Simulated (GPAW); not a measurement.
# AlGaN2 (P-4m2) in GPAW: further runs

One crystal, AlGaN2, is run at these levels: LDA; tasks: band structure, equation of state.

Program: GPAW 26.7.0. These are calculated values, not measurements. Logs are shortened: lines on timing, memory, paths and dates and some standing lists are left out, and cuts for length are marked. The log counts tension as positive stress, the text compression.

### Step 1. The structure

Symmetry: P-4m2, No. 115, tetragonal system. The conventional cell has a = 3.141 Å, b = 3.141 Å, c = 4.424 Å, α = 90.00°, β = 90.00°, γ = 90.00°. Around Ga (site symmetry -4m2) lie 4 N at 1.95 Å. Al (site symmetry -4m2) is surrounded by 4 N at 1.89 Å. N (site symmetry 2mm) is surrounded by 2 Al at 1.89 Å and 2 Ga at 1.95 Å.

The cell comes from a database or a generator and needn't be the stable form of this composition.

### Step 2. Band structure, LDA

run.py reads:

```python
from ase import Atoms
from ase.dft.bandgap import bandgap
from ase.io import write
from ase.units import GPa
from gpaw import GPAW, PW

atoms = Atoms(['Ga', 'Al', 'N', 'N'],
              cell=[[3.1408770487, 0.0, 0.0],
                    [0.0, 3.1408770487, 0.0],
                    [0.0, 0.0, 4.42383794]],
              scaled_positions=[[0.0, 0.0, 0.0],
                                [0.5, 0.5, 0.5],
                                [0.0, 0.5, 0.26173519],
                                [0.5, 0.0, 0.73826481]],
              pbc=True)

calc = GPAW(mode=PW(800),
            xc='LDA',
            kpts={'size': (7, 7, 5), 'gamma': True},
            occupations={'name': 'fermi-dirac', 'width': 0.05},
            nbands=18,
            convergence={'density': 1e-05, 'energy': 1e-05},
            maxiter=150,
            txt='gpaw.txt')
atoms.calc = calc
energy = atoms.get_potential_energy()
forces = atoms.get_forces()
stress = atoms.get_stress()
calc.write('gs.gpw')
write('result.traj', atoms)
print(f'Energy: {energy:.6f} eV')
print('Forces (eV/A):')
print(forces.round(4))
print('Stress (GPa):', (stress / GPa).round(3))
print('Fermi level:', round(calc.get_fermi_level(), 4), 'eV')
print(f'Gap: {bandgap(calc)[0]:.4f} eV, direct: {bandgap(calc, direct=True)[0]:.4f} eV')

path = atoms.cell.bandpath('GXMGZRAZ,XR,MA', npoints=80, eps=1e-4)
bs_calc = calc.fixed_density(kpts=path, symmetry='off', nbands=29,
                             convergence={'bands': 'CBM+6.0', 'eigenstates': 1e-6}, txt='bands.txt')
bs = bs_calc.band_structure()
bs.write('bs.json')
print(f'Gap on the path: {bandgap(bs_calc)[0]:.4f} eV')
```

Potentials or basis: the program's PAW data sets (release 1.2.1) made for this functional, pw.

Started as:

```sh
$ OMP_NUM_THREADS=1 python run.py
```

gpaw.txt:

```text
__  _  _
 | _ |_)|_||  |
 |__||  | ||/\| - 26.7.0

Input parameters:
  mode=PW(ecut=800.0),
  convergence={'density': 1e-05, 'energy': 1e-05},
  kpts=MonkhorstPack(size=(7, 7, 5), gamma=True),
  maxiter=150,
  nbands=18,
  occupations=Occupations(name='fermi-dirac', width=0.05),
  xc=XC(name='LDA')

Diagonalizing LCAO Hamiltonian
Converting LCAO to pw mode
   .-------.
  /|       |
 * |       |
 | | N     |
 | |  Al   |
 |N.-------.
 |/       /
 Ga------*

Atoms  # Å, Bohr magnetons
|   | symbol |        x |        y |        z |    initial magnetic moments |
|---|--------|----------|----------|----------|-----------------------------|
| 0 |     Ga | 0.000000 | 0.000000 | 0.000000 | ( 0.0000,  0.0000,  0.0000) |
| 1 |     Al | 1.570439 | 1.570439 | 2.211919 | ( 0.0000,  0.0000,  0.0000) |
| 2 |      N | 0.000000 | 1.570439 | 1.157874 | ( 0.0000,  0.0000,  0.0000) |
| 3 |      N | 1.570439 | 0.000000 | 3.265964 | ( 0.0000,  0.0000,  0.0000) |

Unit cell  # Å
| periodic |        x |        y |        z |  lengths |    angles |
|----------|----------|----------|----------|----------|-----------|
|      yes | 3.140877 | 0.000000 | 0.000000 | 3.140877 | 90.000000 |
|      yes | 0.000000 | 3.140877 | 0.000000 | 3.140877 | 90.000000 |
|      yes | 0.000000 | 0.000000 | 4.423838 | 4.423838 | 90.000000 |

Number of symmetries: 8
Symmetry operations  # r_c * U_cc + t_c -> r_c
|   | kind |            matrix            |
|---|------|------------------------------|
| 0 |  E   |  1, 0, 0,  0, 1, 0,  0, 0, 1 |
| 1 |  σ   |  1, 0, 0,  0,-1, 0,  0, 0, 1 |
| 2 |  C2  |  0, 1, 0,  1, 0, 0,  0, 0,-1 |
| 3 |  S4  |  0, 1, 0, -1, 0, 0,  0, 0,-1 |
| 4 |  S4  |  0,-1, 0,  1, 0, 0,  0, 0,-1 |
| 5 |  C2  |  0,-1, 0, -1, 0, 0,  0, 0,-1 |
| 6 |  σ   | -1, 0, 0,  0, 1, 0,  0, 0, 1 |
| 7 |  C2  | -1, 0, 0,  0,-1, 0,  0, 0, 1 |

BZ-sampling:
  Number of BZ points: 245
  Number of IBZ points: 30

  Monkhorst-Pack size: [7, 7, 5]
  Monkhorst-Pack shift: [0, 0, 0]

K-points  # in reciprocal-cell coordinates
|     |                                coordinates |     weight |
|-----|--------------------------------------------|------------|
|   0 | (  0.00000000,   0.00000000,   0.00000000) | 0.00408163 |
|   1 | (  0.00000000,   0.00000000,   0.20000000) | 0.00816327 |
|   2 | (  0.00000000,   0.00000000,   0.40000000) | 0.00816327 |
|   3 | (  0.14285714,   0.00000000,   0.00000000) | 0.01632653 |
|   4 | (  0.14285714,   0.00000000,   0.20000000) | 0.03265306 |
|   5 | (  0.14285714,   0.00000000,   0.40000000) | 0.03265306 |
|   6 | (  0.14285714,   0.14285714,   0.00000000) | 0.01632653 |
|   7 | (  0.14285714,   0.14285714,   0.20000000) | 0.03265306 |
|   8 | (  0.14285714,   0.14285714,   0.40000000) | 0.03265306 |
|   9 | (  0.28571429,   0.00000000,   0.00000000) | 0.01632653 |
| ... |                                            |            |
|  29 | (  0.42857143,   0.42857143,   0.40000000) | 0.03265306 |

Plane wave coefficients: 2262
Cutoff: 800.0 eV

Spin-components: 1 (collinear spins)
Bands:           18
Projectors:      20
Spin-degeneracy: 2
Datatype:        complex128

Parallelization:
  kpt:    1
  domain: 1
  band:   1

Density:
  Valence electrons: 16.0
  Components: 1
  Grid points: [21 21 30]
  Charge: 0.0  # |e|

Potential:
  Grid points: [21 21 30]

species:
  Ga:
    name:    Gallium
    Z:       31.0
    valence: 3
    core:    28
    charge:  0.0  # [|e|]
    compensation charges:
      type: gauss
      rc: 0.37  # [Å]
      lmax: 2
    cutoffs:
      filter: 2.06  # [Å]
      core: 4.17  # [Å]
    projectors
    | kind |    occ | energy [eV] | rcut [Å] |
    |------|--------|-------------|----------|
    |   4s |  2.000 |      -9.167 |    1.164 |
    |   4p |  1.000 |      -2.734 |    1.164 |
    |    s |        |      18.045 |    1.164 |
    |    p |        |      24.478 |    1.164 |
    |    d |        |       0.000 |    1.164 |

    Using partial waves for Ga as LCAO basis

  Al:
    name:    Aluminium
    Z:       13.0
    valence: 3
    core:    10
    charge:  0.0  # [|e|]
    compensation charges:
      type: gauss
      rc: 0.34  # [Å]
      lmax: 2
    cutoffs:
      filter: 1.91  # [Å]
      core: 2.36  # [Å]
    projectors
    | kind |    occ | energy [eV] | rcut [Å] |
    |------|--------|-------------|----------|
    |   3s |  2.000 |      -7.830 |    1.085 |
    |   3p |  1.000 |      -2.783 |    1.085 |
    |    s |        |      19.382 |    1.085 |
    |    p |        |      24.428 |    1.085 |
    |    d |        |       0.000 |    1.085 |

    Using partial waves for Al as LCAO basis

  N:
    name:    Nitrogen
    Z:       7.0
    valence: 5
    core:    2
    charge:  0.0  # [|e|]
    compensation charges:
      type: gauss
      rc: 0.18  # [Å]
      lmax: 2
    cutoffs:
      filter: 1.11  # [Å]
      core: 0.96  # [Å]
    projectors
    | kind |    occ | energy [eV] | rcut [Å] |
    |------|--------|-------------|----------|
    |   2s |  2.000 |     -18.420 |    0.603 |
    |   2p |  3.000 |      -7.237 |    0.529 |
    |    s |        |       8.791 |    0.603 |
    |    p |        |      19.974 |    0.529 |
    |    d |        |       0.000 |    0.577 |

    Using partial waves for N as LCAO basis

Reference energy: -62328.226297  # eV

eigensolver:
  PPCG
  Converge bands: occupied
  niter=2

density mixing:
  MSR1-Mixer
  Pratt-step length: 0.05
  Maximum mixing coefficient: 0.75
  Old densities: 10
  SVD Regularization: 0.005
  Good broyden scale: 1.0
  Trust region scale: 1.0
  Backstep threshold: 4.0
  History deletion threshold: 6.0
  Fourier metric: weight=20.0, sigma=0.015

occupation numbers:
  Fermi-Dirac:
    width: 0.0500  # eV

poisson solver:
  ecut: 6400.0  # eV

xc functional:
  name: None

convergence criteria:
- Maximum integral of absolute [dens]ity change: 1e-05 electrons / valence electron
- Maximum [total energy] change in last 3 cyles: 1e-05 eV / valence electron
- Maximum integral of absolute [eigenst]ate change: 4e-08 eV^2 / valence electron
maximum number of iterations: 150

SCF iterations
|iter     | |      energy | eigst |  dens |
|---------|-|-------------|-------|-------|
|iter:   1| |  -34.338625 | -0.12 |       |
|iter:   2| |  -33.280209 | -1.84 | -0.56 |
|iter:   3| |  -30.297990 | -0.62 | -0.61 |
|iter:   4| |  -30.270630 | -2.87 | -1.28 |
|iter:   5| |  -30.263595 | -3.43 | -1.57 |
|iter:   6| |  -30.263620 | -5.48 | -2.74 |
|iter:   7| |  -30.263628c| -6.37 | -3.11 |
|iter:   8| |  -30.263628c| -7.92c| -3.99 |
|iter:   9| |  -30.263628c| -8.41c| -4.75 |
|iter:  10| |  -30.263628c| -9.30c| -5.61c|

Converged in 10 steps
Energy contributions relative to reference atoms: (reference = -62328.226297)

Energy contributions:
  Kinetic:          52.071041
  Coulomb:         -45.868975
  Zero:              0.227104
  External:          0.000000
  Xc:              -36.692799
  Entropy:          -0.000000
  Spinorbit:         0.000000
  ----------------------------
  Free energy:     -30.263628
  Extrapolated:    -30.263628

dipole moment: (-15.746660, -15.746660, -11.223692)  # |e|*Ang

Fermi level: 6.961
Eigenvalues  # (at kpt = [0.000, 0.000, 0.000])
| band index |      eig [eV] | occ [0-2] |
|------------|---------------|-----------|
|          0 |        -9.421 |     2.000 |
|          1 |        -6.439 |     2.000 |
|          2 |         0.279 |     2.000 |
|          3 |         3.597 |     2.000 |
|          4 |         3.597 |     2.000 |
|          5 |         5.679 |     2.000 |
[... 8 lines left out ...]
|         14 |        18.523 |     0.000 |
|         15 |        20.637 |     0.000 |
|        ... |               |           |
|         17 |        24.094 |     0.000 |

Gap: 2.962 eV
Transition (v -> c):
  (s=0, k=0, n=7, [0.00, 0.00, 0.00]) -> (s=0, k=0, n=8, [0.00, 0.00, 0.00])
No difference between direct/indirect transitions

Forces  # eV/Ang
|       x |       y |        z |
|---------|---------|----------|
| 0.00000 | 0.00000 |  0.00000 |  # Ga   0
| 0.00000 | 0.00000 |  0.00000 |  # Al   1
| 0.00000 | 0.00000 |  0.26260 |  # N    2
| 0.00000 | 0.00000 | -0.26260 |  # N    3

Stress tensor  # eV/Ang^3
|        x |        y |        z |
|----------|----------|----------|
| 0.004716 | 0.000000 | 0.000000 |
| 0.000000 | 0.004716 | 0.000000 |
| 0.000000 | 0.000000 | 0.003673 |

# Writing to gs.gpw (mode='')
```

Run time: 32 s. Hardware: 1 thread of Intel Xeon 6975P-C (Granite Rapids), shared host; peak memory 0.34 GiB.

What came out:

```yaml
Free_energy: -30.2636 eV
Pressure: -0.7 GPa
Largest_force: 0.263 eV/Å
Band_gap_on_the_k_mesh: 2.96 eV, direct
Band_gap_along_the_path: 2.96 eV, direct
```

Forces in eV/Å, atoms in the order of the input:
```
Ga   0.000  0.000  0.000
Al   0.000  0.000  0.000
N    0.000  0.000  0.263
N    0.000  0.000 -0.263
```

Levels at the corners of the path, in eV from the valence-band top:
```tsv
point	band 4	band 5	band 6	band 7	band 8	band 9	band 10	band 11	band 12
Γ	-2.30	-2.30	-0.22	0.00	0.00	2.96	3.54	7.51	11.14
X	-4.50	-2.94	-2.93	-0.96	-0.69	7.11	7.13	8.01	8.34
M	-5.05	-2.28	-2.24	-2.24	-2.21	3.27	3.27	6.22	8.66
Γ	-2.30	-2.30	-0.22	0.00	0.00	2.96	3.54	7.51	11.14
Z	-2.62	-1.51	-1.51	-1.04	-1.04	5.26	5.43	7.86	9.14
R	-6.20	-0.93	-0.84	-0.61	-0.57	5.18	6.55	9.16	9.43
A	-4.35	-3.99	-3.32	-3.21	-3.21	6.17	6.17	8.76	10.74
Z	-2.62	-1.51	-1.51	-1.04	-1.04	5.26	5.43	7.86	9.14
X	-4.50	-2.94	-2.93	-0.96	-0.69	7.11	7.13	8.01	8.34
R	-6.20	-0.93	-0.84	-0.61	-0.57	5.18	6.55	9.16	9.43
M	-5.05	-2.28	-2.24	-2.24	-2.21	3.27	3.27	6.22	8.66
A	-4.35	-3.99	-3.32	-3.21	-3.21	6.17	6.17	8.76	10.74
```

(Part 1 of 2 ends here.)
